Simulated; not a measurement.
(CH3)2NH on a (001) slab of WS$_{2}$ (R3m (No. 160)), 3 planes, outer planes S (top) and S (bottom), 1 a cell of 77.7 Å², relaxed and still whole (its atoms last):

```xyz
37
Lattice="9.4716 0.0000 0.0000 -4.7358 8.2027 0.0000 0.0000 0.0000 22.7118" Properties=species:S:1:pos:R:3 pbc="T T T"
S     3.1572    1.8228    8.0000
S     1.5786    4.5570    8.0000
S     0.0000    7.2912    8.0000
S     6.3144    1.8228    8.0000
S     4.7358    4.5570    8.0000
S     3.1572    7.2912    8.0000
S     0.0000    1.8228    8.0000
S    -1.5786    4.5570    8.0000
S    -3.1572    7.2912    8.0000
W     1.5771    0.9112    9.5808
W     0.0000    3.6457    9.5735
W    -1.5784    6.3794    9.5746
W     4.7358    0.9113    9.5770
W     3.1570    3.6459    9.5774
W     1.5784    6.3794    9.5746
W     7.8944    0.9111    9.5807
W     6.3146    3.6458    9.5774
W     4.7359    6.3807    9.5787
S     3.1583    1.8233   11.1542
S     1.5771    4.5567   11.1538
S     0.0000    7.2903   11.1538
S     6.3134    1.8233   11.1543
S     4.7358    4.5574   11.1552
S     3.1552    7.2885   11.1523
S    -0.0003    1.8274   11.1531
S    -1.5771    4.5568   11.1537
S    -3.1551    7.2886   11.1526
C     1.2050    0.7545   14.3265
N    -0.0005    0.1190   13.8185
C    -1.2242    0.7120   14.3341
H     1.2658    0.7766   15.4332
H     1.2426    1.7940   13.9687
H     2.0904    0.2368   13.9360
H     0.0178   -0.8815   14.0089
H    -1.2777    0.7354   15.4413
H    -2.0935    0.1613   13.9523
H    -1.3024    1.7483   13.9735
```

Theory: DFT PBE+D3(BJ), scalar-relativistic, plane waves, PAW. Settings: cutoff 420 eV, Γ-centred mesh 2×2×1 on the computed 37-atom cell, Gaussian smearing of 0.05 eV; no spin polarisation. A dipole correction removes the field between periodic images along c.

It binds with 0.42 eV a molecule against the clean slab and the free molecule (no zero-point or thermal terms); its shortest contact is H–S 3.04 Å. Take first-order desorption with no barrier to adsorption, no reaction on the face and an assumed prefactor of 10^13 s⁻¹.

(1) How long does a molecule stay at 400 K?

(2) Where does its peak lie in a desorption experiment heated at 1 K/s?

(3) Is this physisorption or chemisorption?

Answers

(1) τ = ν⁻¹·exp(E/k_BT) with k_BT = 0.0345 eV: E/k_BT = 12.2, so τ ≈ 2×10^-8 s. At about one hit a site a second (10⁻⁶ mbar) the coverage is near τ × 1 s⁻¹, so a layer needs roughly 5×10^1 mbar.

(2) The peak obeys E/(k_B·T_p²) = (ν/β)·exp(−E/k_BT_p). Solving gives T_p ≈ 155 K (E/k_BT_p = 31.5). An error of 0.1 eV in E moves it by about 37 K, and larger molecules have larger prefactors, which lowers it.

(3) The tightest contact, N–S 3.17 Å, is 1.80 times the sum of covalent radii, and deformation and lateral interaction add up to +0.01 eV; about 0.02 e cross the plane between them. This is physisorption.

The reference crystal is a form of WS2, which isn't its usual structure.

Wall time of the runs, where recorded: PBE+D3(BJ) single point (3 runs, 10 to 37 atoms), 7.2 to 31 s each on 4 threads; PBE+D3(BJ) cell relaxation (3 atoms), 29 s on one thread; PBE+D3(BJ) relaxation (4 runs, 10 to 37 atoms), 29 s to 11 min each on 4 threads. They ran on various AMD EPYC and Intel Xeon processors. Launch command of the longest: `dft run input.yaml --threads 4 --pin off --max-ram 10240MiB --backend cpu --events-out ev --progress --plain --runs-dir out`. Each time covers all that its run computed. The hosts were shared, so the times are rough. The program was a development build.
